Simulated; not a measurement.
A plane-wave DFT run (scalar-relativistic PAW potentials unless the input names others): input and command.

```yaml
crystal:
  lattice:
    - [0.0, 3.1834680931, 3.1834680931]
    - [3.1834680931, 0.0, 3.1834680931]
    - [3.1834680931, 3.1834680931, 0.0]
  atoms:
    - { symbol: "Y", position: [0.5, 0.5, 0.5] }
    - { symbol: Te, position: [0.0, 0.0, 0.0] }
basis:
  ecutwfc: 420
kpoints:
  mp_grid: { grid: [4, 4, 4] }
hamiltonian:
  xc: pbe
scf:
  occupations: { method: gaussian, width: 0.1 }
output:
  forces: true
  eigenvalues: true
  stress: true
accuracy: low
```

```bash
dft run input.yaml --threads 1 --pin off --max-ram 2560MiB --backend cpu --events-out ev --progress --plain --runs-dir out
```

Abridged log:
```
Basis set: ecut = 420 eV, 1243 PW (Γ), exchange–correlation on 64×64×64 points (8 copies of the dense FFT grid, shifted against one another)
Bands: 18, of which v1, the nominal top of the filled ones, is band 14 counted from 1 (13 counted from 0)
Symmetry: 48 space group operations
k-points: 8 of 64
SCF iter   1: F=—  HF=-10831.194172 eV  |F-HF|=—  |Δ(HF+E_count)|=         —  Δρ=1.01e-3  dr2=1.01e-3  ethr=1.77e-3  ⟨swp⟩=5.8  Hψ=696  notcnv=0
SCF iter   2: F=—  HF=-10831.193046 eV  |F-HF|=—  |Δ(HF+E_count)|=   1.13e-3  Δρ=7.10e-4  dr2=6.34e-4  ethr=3.75e-6  ⟨swp⟩=2.1  Hψ=323  notcnv=0
SCF iter   3: F=—  HF=-10831.193022 eV  |F-HF|=—  |Δ(HF+E_count)|=   2.43e-5  Δρ=3.10e-4  dr2=1.06e-4  ethr=2.35e-6  ⟨swp⟩=2.0  Hψ=236  notcnv=0
SCF iter   4: F=—  HF=-10831.193037 eV  |F-HF|=—  |Δ(HF+E_count)|=   1.47e-5  Δρ=1.82e-4  dr2=2.51e-5  ethr=3.92e-7  ⟨swp⟩=2.0  Hψ=176  notcnv=0
SCF iter   5: F=—  HF=-10831.193022 eV  |F-HF|=—  |Δ(HF+E_count)|=   1.42e-5  Δρ=4.26e-5  dr2=1.20e-6  ethr=9.31e-8  ⟨swp⟩=2.0  Hψ=243  notcnv=0
SCF iter   6: F=-10831.193022 eV  HF=-10831.193022 eV  |F-HF|=4.72e-9  |Δ(HF+E_count)|=   2.47e-8  Δρ=4.93e-6  dr2=1.41e-8  ethr=3.70e-10  ⟨swp⟩=4.6  Hψ=724  notcnv=0
SCF 1 converged in 6 iterations: F = -10831.193022 eV  dr2 = 1.41e-8
SCF converged after 6 iterations
Free energy (F): -10831.193022 eV
Harris-Foulkes:  -10831.193022 eV  (|F-HF|=4.72e-9)
Internal energy: -10831.181210 eV  (E = F + TS)
E sigma→0 (E₀):  -10831.187116 eV
Entropy (-TS):   -0.011812 eV (-5.906 meV/atom)
Fermi energy:    10.437635 eV
--- Forces (eV/Å), atoms counted from 1 ---
  atom   1  Y      0.00000000     0.00000000     0.00000000
  atom   2  Te     0.00000000     0.00000000     0.00000000
--- Stress (GPa, compression-positive) ---
       -4.771044       0.000000       0.000000
        0.000000      -4.771044       0.000000
        0.000000       0.000000      -4.771044
  P = ⅓ Tr σ = -4.7710 GPa (-47.710 kbar)
```

Apart from outputs and empty bands, the input differs from a reference run on usual settings in kpoints.mp_grid.grid: [12, 12, 12] → [4, 4, 4]; accuracy: not typed → "low". The reference, at the same geometry (not necessarily relaxed), gave pressure -4.79 GPa, largest force 0.000 eV/Å, no gap on the mesh. This run converged in 6 SCF iterations (reference: 7) with an energy at zero smearing 5.26 meV/atom below the reference's, pressure -4.77 GPa, largest force 0.000 eV/Å, no gap on the mesh. Its k mesh and accuracy level are looser than usual, and the result moved.

It took 0.73 s on 1 thread of Arm Neoverse V2 (shared host), peak memory 0.29 GiB.